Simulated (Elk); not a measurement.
## Magneto-optics of FeNi (R-3m)

```
Fe Ni
1.0
     1.25793    0.72627    4.13165
    -1.25793    0.72627    4.13165
     0.00000   -1.45254    4.13165
Fe Ni
1 1
Direct
  0.00000 0.00000 0.00000
  0.50000 0.50000 0.50000
```

The source of the geometry is a structure from the Materials Project; atoms and cell stay fixed.

Settings: LDA, 13×13×13 k mesh, Fermi–Dirac smearing of 0.05 eV. Elk is version 11.2.3 with local patches, all-electron APW+lo. Site moments are integrated in spheres about the atoms. Seed fields start moments on Fe1↑, Ni2↑.

Spin–orbit coupling is on, with moments along z. The ground state is converged again, to looser thresholds, on a 20×20×20 mesh, where the moments are read and the optical conductivity of independent particles is summed with a Lorentzian width of 0.3 eV and a Drude term of the same width. θ + iε = −σxy/(σxx √(1 + 4πiσxx/ω)) for light along z, polarised along x, and the spin magnetisation along +z, which has the majority spins' angular momentum along −z.

```json
{"ħω (eV)": "0.40", "rotation θ (°)": "-0.027", "ellipticity ε (°)": "+0.071", "Re σxx (10¹⁵ s⁻¹)": "10.26", "ω Im σxy (10³⁰ s⁻²)": "+0.066"}
{"ħω (eV)": "0.70", "rotation θ (°)": "-0.075", "ellipticity ε (°)": "+0.112", "Re σxx (10¹⁵ s⁻¹)": "7.80", "ω Im σxy (10³⁰ s⁻²)": "+0.160"}
{"ħω (eV)": "1.00", "rotation θ (°)": "-0.132", "ellipticity ε (°)": "+0.115", "Re σxx (10¹⁵ s⁻¹)": "6.64", "ω Im σxy (10³⁰ s⁻²)": "+0.252"}
{"ħω (eV)": "1.30", "rotation θ (°)": "-0.169", "ellipticity ε (°)": "+0.101", "Re σxx (10¹⁵ s⁻¹)": "5.96", "ω Im σxy (10³⁰ s⁻²)": "+0.296"}
{"ħω (eV)": "1.60", "rotation θ (°)": "-0.190", "ellipticity ε (°)": "+0.087", "Re σxx (10¹⁵ s⁻¹)": "5.52", "ω Im σxy (10³⁰ s⁻²)": "+0.316"}
{"ħω (eV)": "1.90", "rotation θ (°)": "-0.231", "ellipticity ε (°)": "+0.084", "Re σxx (10¹⁵ s⁻¹)": "5.33", "ω Im σxy (10³⁰ s⁻²)": "+0.376"}
{"ħω (eV)": "2.20", "rotation θ (°)": "-0.258", "ellipticity ε (°)": "+0.040", "Re σxx (10¹⁵ s⁻¹)": "5.26", "ω Im σxy (10³⁰ s⁻²)": "+0.435"}
{"ħω (eV)": "2.49", "rotation θ (°)": "-0.270", "ellipticity ε (°)": "+0.006", "Re σxx (10¹⁵ s⁻¹)": "5.14", "ω Im σxy (10³⁰ s⁻²)": "+0.471"}
{"ħω (eV)": "2.79", "rotation θ (°)": "-0.274", "ellipticity ε (°)": "-0.024", "Re σxx (10¹⁵ s⁻¹)": "4.98", "ω Im σxy (10³⁰ s⁻²)": "+0.484"}
{"ħω (eV)": "3.09", "rotation θ (°)": "-0.280", "ellipticity ε (°)": "-0.053", "Re σxx (10¹⁵ s⁻¹)": "4.94", "ω Im σxy (10³⁰ s⁻²)": "+0.517"}
{"ħω (eV)": "3.39", "rotation θ (°)": "-0.291", "ellipticity ε (°)": "-0.099", "Re σxx (10¹⁵ s⁻¹)": "4.76", "ω Im σxy (10³⁰ s⁻²)": "+0.538"}
{"ħω (eV)": "3.69", "rotation θ (°)": "-0.248", "ellipticity ε (°)": "-0.159", "Re σxx (10¹⁵ s⁻¹)": "4.33", "ω Im σxy (10³⁰ s⁻²)": "+0.398"}
{"ħω (eV)": "3.99", "rotation θ (°)": "-0.208", "ellipticity ε (°)": "-0.166", "Re σxx (10¹⁵ s⁻¹)": "3.95", "ω Im σxy (10³⁰ s⁻²)": "+0.286"}
{"ħω (eV)": "4.29", "rotation θ (°)": "-0.164", "ellipticity ε (°)": "-0.167", "Re σxx (10¹⁵ s⁻¹)": "3.68", "ω Im σxy (10³⁰ s⁻²)": "+0.195"}
{"ħω (eV)": "4.59", "rotation θ (°)": "-0.151", "ellipticity ε (°)": "-0.122", "Re σxx (10¹⁵ s⁻¹)": "3.41", "ω Im σxy (10³⁰ s⁻²)": "+0.177"}
{"ħω (eV)": "4.89", "rotation θ (°)": "-0.204", "ellipticity ε (°)": "-0.123", "Re σxx (10¹⁵ s⁻¹)": "3.35", "ω Im σxy (10³⁰ s⁻²)": "+0.261"}
{"ħω (eV)": "5.19", "rotation θ (°)": "-0.218", "ellipticity ε (°)": "-0.184", "Re σxx (10¹⁵ s⁻¹)": "3.57", "ω Im σxy (10³⁰ s⁻²)": "+0.310"}
{"ħω (eV)": "5.49", "rotation θ (°)": "-0.190", "ellipticity ε (°)": "-0.243", "Re σxx (10¹⁵ s⁻¹)": "3.48", "ω Im σxy (10³⁰ s⁻²)": "+0.245"}
{"ħω (eV)": "5.79", "rotation θ (°)": "-0.144", "ellipticity ε (°)": "-0.302", "Re σxx (10¹⁵ s⁻¹)": "3.24", "ω Im σxy (10³⁰ s⁻²)": "+0.138"}
{"ħω (eV)": "6.09", "rotation θ (°)": "-0.007", "ellipticity ε (°)": "-0.339", "Re σxx (10¹⁵ s⁻¹)": "3.22", "ω Im σxy (10³⁰ s⁻²)": "-0.036"}
{"ħω (eV)": "6.39", "rotation θ (°)": "+0.098", "ellipticity ε (°)": "-0.233", "Re σxx (10¹⁵ s⁻¹)": "3.34", "ω Im σxy (10³⁰ s⁻²)": "-0.173"}
{"ħω (eV)": "6.68", "rotation θ (°)": "+0.087", "ellipticity ε (°)": "-0.128", "Re σxx (10¹⁵ s⁻¹)": "3.31", "ω Im σxy (10³⁰ s⁻²)": "-0.166"}
{"ħω (eV)": "6.98", "rotation θ (°)": "+0.055", "ellipticity ε (°)": "-0.094", "Re σxx (10¹⁵ s⁻¹)": "3.03", "ω Im σxy (10³⁰ s⁻²)": "-0.113"}
```

Question: What spin and orbital moments go with this spectrum?

Answer: Site moments (μB): Fe1 2.45, Ni2 0.72. Cell moment 3.13 μB. Orbital moments in the spheres (μB, signed like the spin moments): Fe1 +0.067, Ni2 +0.047.

Elk makes no search for lower states. An unnamed-code run of the same cell ends with similar spin moments, but no second code checked the orbital moments or the optical spectrum, which moves with the basis, the empty states and the mesh. The magnetic state is the one that this cell and start allow. It needn't be the compound's measured order, which may need a larger cell or be absent.

Time and hardware: the Elk run behind this (2 atoms in its input) needed 23 min on 2 threads of Arm Neoverse V1. Command: `OMP_NUM_THREADS=2 elk`. The host was shared with other jobs.
